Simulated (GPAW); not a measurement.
A run of GPAW 26.7.0:

run.py

```python
from ase import Atoms
from ase.dft.bandgap import bandgap
from ase.io import write
from ase.units import GPa
from gpaw import GPAW, PW

atoms = Atoms(['Tm', 'N'],
              cell=[[0.0, 2.4045, 2.4045],
                    [2.4045, 0.0, 2.4045],
                    [2.4045, 2.4045, 0.0]],
              scaled_positions=[[0.0, 0.0, 0.0],
                                [0.5, 0.5, 0.5]],
              pbc=True)
atoms.set_initial_magnetic_moments([3.5, 0.0])

calc = GPAW(mode=PW(800),
            xc='PBE',
            kpts={'size': (10, 10, 10), 'gamma': True},
            occupations={'name': 'fermi-dirac', 'width': 0.05},
            nbands=28,
            convergence={'density': 1e-05, 'energy': 1e-05},
            maxiter=150,
            txt='gpaw.txt')
atoms.calc = calc
energy = atoms.get_potential_energy()
forces = atoms.get_forces()
stress = atoms.get_stress()
calc.write('gs.gpw')
write('result.traj', atoms)
print(f'Energy: {energy:.6f} eV')
print('Forces (eV/A):')
print(forces.round(4))
print('Stress (GPa):', (stress / GPa).round(3))
print('Moments:', calc.get_magnetic_moments().round(3))
print('Fermi level:', round(calc.get_fermi_level(), 4), 'eV')
print(f'Gap: {bandgap(calc)[0]:.4f} eV, direct: {bandgap(calc, direct=True)[0]:.4f} eV')
```

Potentials or basis: GPAW PAW data sets (gpaw-data 1.2.1), pw.

Run with:

```console
$ OMP_NUM_THREADS=1 python run.py
```

Hardware: 1 thread of Arm Neoverse V1, with other jobs on the host.

Q: How long does it take, and how much memory?

A: Wall time 3.3 min on 1 thread of Arm Neoverse V1, with other jobs on the host, peak memory 0.24 GiB. Counts: scf iterations 20, plane waves 1459, bands 28, k points 47.
